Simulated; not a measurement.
# Structures of Hf$_{2}$S: which is lowest?

Plane-wave DFT with scalar-relativistic PAW potentials, cutoff 420 eV, Γ-centred meshes chosen by cell and gap, Gaussian smearing with energies taken to zero width. Every cell was relaxed (cell and atoms) in a run of its own, within the symmetry of its start. Functional: PBE.

Relaxed structures (starts from databases or built by putting these elements on another compound's sites):
A. P6_3/mmc, 6 atoms in the computed cell, a = 3.388 Å, c = 11.805 Å; sites (symmetry × multiplicity) Hf 3m. × 4, S -6m2 × 2; start: database
B. P4/nmm, 6 atoms in the computed cell, a = 3.862 Å, c = 7.256 Å; sites (symmetry × multiplicity) Hf -4m2 × 2 + 4mm × 2, S 4mm × 2; start: built
C. R3m, 3 atoms in the computed cell, a = 3.341 Å, c = 18.084 Å; sites (symmetry × multiplicity) Hf 3m × 3 + 3m × 3, S 3m × 3; start: built

Rank them by energy. Could pressure change the order?

| structure | group | E − E(lowest) (meV/atom) | V (Å³/atom) | gap on mesh (eV) |
| --- | --- | --- | --- | --- |
| A | P6_3/mmc | 0.0 | 19.56 | 0.00 |
| C | R3m | 49 | 19.43 | 0.00 |
| B | P4/nmm | 456 | 18.03 | 0.00 |

A is lowest, 49 meV/atom under C. B is denser by 1.53 Å³/atom, so pressure favours it: ΔE/ΔV, with ΔE in eV and 1 eV/Å³ = 160.2 GPa, gives about 48 GPa for equal enthalpy if both cells were rigid; at such pressures compression changes ΔV much, so this is a scale only. Other structures may lie lower than all of these, and vibrations aren't counted.

Spin-orbit coupling is left out, which matters for the bands of heavy elements.

Run times: 3 timed runs behind this (PBE cell relaxation; inputs of 3 to 6 atoms) needed 4.1 to 11 min of wall time each, on one thread of various Intel Xeon processors. Launch command: `dft run input.yaml --threads 1 --pin off --max-ram 2560MiB --backend cpu --events-out ev --progress --plain --runs-dir out`. The hosts were shared with other jobs. The program was a development build.
